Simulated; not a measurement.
Co2Ge: the effect of fixed moment

The system is Co2Ge.

```xyz
6
Lattice="4.0053 0.0000 0.0000 -2.0026 3.4687 0.0000 0.0000 0.0000 5.0150" Properties=species:S:1:pos:R:3 pbc="T T T"
Ge    2.0026    1.1562    3.7613
Ge    0.0000    2.3124    1.2538
Co    0.0000    2.3124    3.7613
Co    0.0000    0.0000    0.0000
Co    0.0000    0.0000    2.5075
Co    2.0026    1.1562    1.2538
```

The cell is a database's computed one.

Alike in all runs:

* Program: an electronic-structure code
* Task: single point
* Functional: PBEsol
* Potentials or basis: built-in PAW
* Cutoff: 420 eV (not typed: the program's choice for these potentials)
* k mesh: 7 × 7 × 5
* Occupations: fermi-dirac, width 0.05 eV

Q: One run gave: energy over the lowest run 819.4 meV/atom; pressure 22.4 GPa. Which fixed moment did it use?
A. 10
B. 6
C. 8
D. 16
E. 12

A: A.

```tsv
fixed moment	spin	starting moments	energy over the lowest run (meV/atom)	pressure (GPa)
0	collinear spin, program default start	-	0.0	-9.5
2	collinear spin, ferromagnetic start	[0.0, 0.0, 0.5, 0.5, 0.5, 0.5] μB	4.2	-8.2
4	collinear spin, ferromagnetic start	[0.0, 0.0, 1.0, 1.0, 1.0, 1.0] μB	37.7	-4.6
6	collinear spin, ferromagnetic start	[0.0, 0.0, 1.5, 1.5, 1.5, 1.5] μB	142.7	1.3
8	collinear spin, ferromagnetic start	[0.0, 0.0, 2.0, 2.0, 2.0, 2.0] μB	392.2	10.8
10	collinear spin, ferromagnetic start	[0.0, 0.0, 2.5, 2.5, 2.5, 2.5] μB	819.4	22.4
12	collinear spin, ferromagnetic start	[0.0, 0.0, 3.0, 3.0, 3.0, 3.0] μB	1434.0	35.0
16	collinear spin, ferromagnetic start	[0.0, 0.0, 4.0, 4.0, 4.0, 4.0] μB	3300.0	65.5
```

Caveats: the total moment is fixed, so each spin has its own Fermi level; the PAW data sets come from PBE, with cores solved anew for the run's functional, which leaves a small shift of forces and pressure; the thresholds are loose for stress; the pressure on the cell as given is tens of GPa (some runs).

Run times: 8 timed runs behind this (PBEsol single point; inputs of 6 atoms) took 4.1 to 12 s of wall time each (median 9.2 s), on 2 threads of Arm Neoverse V2. Launch command: `dft run input.yaml --threads 2 --pin off --max-ram 5632MiB --backend cpu --events-out ev --progress --plain --runs-dir out`. The hosts were shared with other jobs. The program was a development build.
